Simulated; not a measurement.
The system is SnSe2.

```
Sn Se
1.0
     3.81100    0.00000    0.00000
    -1.90550    3.30042    0.00000
     0.00000    0.00000    6.13600
Sn Se
1 2
Direct
  0.00000 0.00000 0.00000
  0.66667 0.33333 0.75100
  0.33333 0.66667 0.24900
```

- Program: an electronic-structure code
- Task: relaxation of cell and atoms
- Functional: r2SCAN
- Dispersion: D3(BJ)
- Potentials or basis: all-electron LAPW, scalar-relativistic
- Basis error allowed: 0.002 eV/atom
- k mesh: 8 × 8 × 5
- Occupations: fermi-dirac, width 0.05 eV
- Spin: no spin polarisation

At the start: volume 25.73 Å³/atom.

Task: Where does the relaxation end?

Result: Over 5 steps the energy falls by 9.2 meV/atom and the volume is 26.30 Å³/atom (+2.2 %); space group P-3m1 (No. 164, to 0.05 Å).

The path:
```csv
step,energy change (eV),largest force (eV/Å),volume (Å³)
1,0.0000,0.5224,77.18
2,-0.0270,0.0535,78.84
3,-0.0275,0.0032,78.84
4,-0.0275,0.0028,78.90
5,-0.0275,0.0028,78.90
```

Final structure:
```yaml
crystal:
  lattice:
    - [3.82535, 0.00000, 0.00000]
    - [-1.91268, 3.31285, 0.00000]
    - [0.00000, 0.00000, 6.22569]
  atoms:
    - { symbol: Sn, position: [0.00000, 0.00000, 0.00000] }
    - { symbol: Se, position: [0.66667, 0.33333, 0.74735] }
    - { symbol: Se, position: [0.33333, 0.66667, 0.25265] }
```

Caveat: the dispersion damping was fitted for another functional or another form of the correction.

The r2SCAN+D3(BJ) cell relaxation behind this (3 atoms in its input) took 63 s on 2 threads of Arm Neoverse V1, with a peak memory of 0.54 GiB. The command was `dft run input.yaml --threads 2 --pin off --max-ram 6144MiB --backend cpu --events-out ev --progress --plain --runs-dir out`. The host was shared, and the program was a development build.
